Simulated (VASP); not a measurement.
Set up this calculation in VASP 6.6.1, as the native input.

```
Task                   : relaxation of cell and atoms
Functional             : r2SCAN
Dispersion             : D3(BJ)
Potentials or basis    : VASP PAW PBE potentials, release 64 (Cs_sv, Br)
Cutoff                 : 600 eV
k mesh                 : 6 × 6 × 6
Occupations            : gaussian, width 0.05 eV
Spin                   : no spin polarisation
Further INCAR settings : ALGO = Normal; EDIFF = 1e-06; IBRION = 2; EDIFFG = -0.01; NSW = 60; ISIF = 3
```

The structure of CsBr lies in POSCAR:

```
CsBr
1.0
    4.3256222200      0.0000000000      0.0000000000
    0.0000000000      4.3256222200      0.0000000000
    0.0000000000      0.0000000000      4.3256222200
Cs Br
1 1
Direct
    0.0000000000      0.0000000000      0.0000000000
    0.5000000000      0.5000000000      0.5000000000
```

The cell comes from a database or a generator and needn't be the stable form of this composition.

One way to write it, as run:

INCAR

```
SYSTEM = CsBr
PREC = Accurate ; ENCUT = 600
EDIFF = 1E-6 ; ISMEAR = 0
SIGMA = 0.05 ; LREAL = .FALSE.
LASPH = .TRUE. ; NELM = 60
ALGO = Normal ; ISIF = 3
LWAVE = .FALSE. ; LCHARG = .FALSE.
METAGGA = R2SCAN ; LMIXTAU = .TRUE.
IVDW = 12 ; VDW_S6 = 1.0
VDW_S8 = 0.78981345 ; VDW_A1 = 0.49484001
VDW_A2 = 5.73083694 ; IBRION = 2
NSW = 60 ; EDIFFG = -0.01
```

KPOINTS

```
Automatic mesh
0
G
  6 6 6
  0 0 0
```

Potentials or basis: VASP PAW PBE potentials, release 64 (Cs_sv, Br).

Command:

```console
$ cat potpaw_PBE.64/Cs_sv/POTCAR potpaw_PBE.64/Br/POTCAR > POTCAR
$ mpirun -np 1 vasp_std > vasp.out
```

It gave:

```json
{
 "Relaxed volume": "39.41 Å³/atom",
 "Relaxed cell": "a = 4.288 Å, b = 4.288 Å, c = 4.288 Å, α = 90.00°, β = 90.00°, γ = 90.00°",
 "Space group after relaxing (to 0.05 Å)": "Pm-3m (No. 221)",
 "Energy gained by relaxing": "1.3 meV/atom",
 "Ionic steps": "3",
 "Pressure after relaxing": "0.0 GPa",
 "Band gap on the k mesh": "5.28 eV, direct",
 "Dispersion energy per atom": "-0.104 eV"
}
```

Caveat: the PAW data sets were made with another functional, which shifts forces and pressure a little; spin-orbit coupling is left out, which moves the levels of the heavy elements.

It took 120 s on 1 thread of Intel(R) Xeon(R) Platinum 8488C (Sapphire Rapids), with other jobs on the host, peak memory 0.24 GiB.
